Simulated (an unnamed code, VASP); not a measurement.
# One calculation of LiHS, two programs

```
Li H S
1.0
     6.14925    0.00000    0.00000
     0.00000    3.93794    0.00000
     0.00000    0.00000    7.83367
Li H S
4 4 4
Direct
  0.24972 0.49880 0.74826
  0.75028 0.50120 0.24826
  0.75028 0.49880 0.74826
  0.24972 0.50120 0.24826
  0.00000 0.99831 0.43482
  0.00000 0.00169 0.93482
  0.50000 0.12471 0.99986
  0.50000 0.87529 0.49986
  0.50000 0.46854 0.99951
  0.50000 0.53146 0.49951
  0.00000 0.00114 0.26190
  0.00000 0.99886 0.76190
```

Alike in both runs: functional PBE; k mesh 5 × 7 × 4; occupations fermi-dirac, width 0.02 eV; no spin polarisation.

The unnamed code relaxed the structure, and its values are those at the end. VASP's run is a single point on that final structure, the one shown.

|  | VASP | unnamed code |
| --- | --- | --- |
| version | VASP 6.6.1 | unnamed code |
| potentials or method | VASP PAW PBE potentials, release 64 (Li_sv, H, S) | plane-wave PAW, scalar-relativistic |
| plane-wave cutoff (eV) | 520 | 420 |
| valence electrons in the cell | 40 | 40 |

|  | VASP | unnamed code | unnamed code less VASP |
| --- | --- | --- | --- |
| gap on the k mesh at the Fermi level (eV) | 3.50 | 3.47 | -0.031 |
| rms of the force components (eV/Å) | 0.033 | 0.004 | -0.0294 |

The functional is the same, so the differences come from potentials, cutoffs and numerics. The unnamed code warned: «stress_scf_threshold_loose».

Caveats: an odd mesh through Γ misses points on the zone boundary, where band edges often lie.

Cost of the runs:

|  | unnamed code | VASP |
| --- | --- | --- |
| wall time | 80 s | not given |
| run on | 1 thread | 1 core |
| processor | Arm Neoverse N1 | Intel Xeon Platinum 8375C (Ice Lake) |
| launch command | `dft run input.yaml --threads 1 --pin off --max-ram 2560MiB --backend cpu --events-out ev --progress --plain --runs-dir out` | `mpirun -np 1 vasp_std > vasp.out` |

Each time is that of a single run on a shared host, so it is rough. The unnamed code's time covers its whole relaxation, of 3 steps. The unnamed code was a development build. These times show the scale of the cost.
